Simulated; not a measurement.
# TiZn3: the effect of functional

TiZn3:

```xyz
4
Lattice="3.8808 0.0000 0.0000 0.0000 3.8808 0.0000 0.0000 0.0000 3.8808" Properties=species:S:1:pos:R:3 pbc="T T T"
Zn    1.9404    0.0000    1.9404
Zn    1.9404    1.9404    0.0000
Zn    0.0000    1.9404    1.9404
Ti    0.0000    0.0000    0.0000
```

The cell comes from a database or a generator and needn't be the stable form of this composition.

Alike in all runs:

```yaml
Program: an electronic-structure code
Task: band structure
Potentials_or_basis: built-in PAW
k_mesh: 5 × 5 × 5
Occupations: fermi-dirac, width 0.05 eV
Spin: no spin polarisation
```

```tsv
functional	cutoff	pressure (GPa)
LDA	420 eV (not typed: the program's choice for these potentials)	?
PBE	420 eV (not typed: the program's choice for these potentials)	3.4
PBEsol	420 eV (not typed: the program's choice for these potentials)	-2.1
RPBE	420 eV (not typed: the program's choice for these potentials)	7.0
revPBE	420 eV (not typed: the program's choice for these potentials)	6.0
BLYP	420 eV (not typed: the program's choice for these potentials)	8.8
r2SCAN	500 eV (not typed: the program's choice for these potentials)	-0.2
```

What does the run with functional LDA give?

Pressure -6.4 GPa.

Caveats: the PAW data sets come from PBE, with cores solved anew for the run's functional, which leaves a small shift of forces and pressure (some runs).

Wall-clock times with 4 atoms in the input: PBE band structure, 3.1 s; RPBE band structure, 3.5 s; PBEsol band structure, 3.5 s; BLYP band structure, 3.6 s; revPBE band structure, 5 s; LDA band structure, 5.1 s; r2SCAN band structure, 6.7 s. They ran on 2 threads of Arm Neoverse V1. This isn't a like-for-like benchmark. The hosts were shared, so the times are rough. The program was a development build.
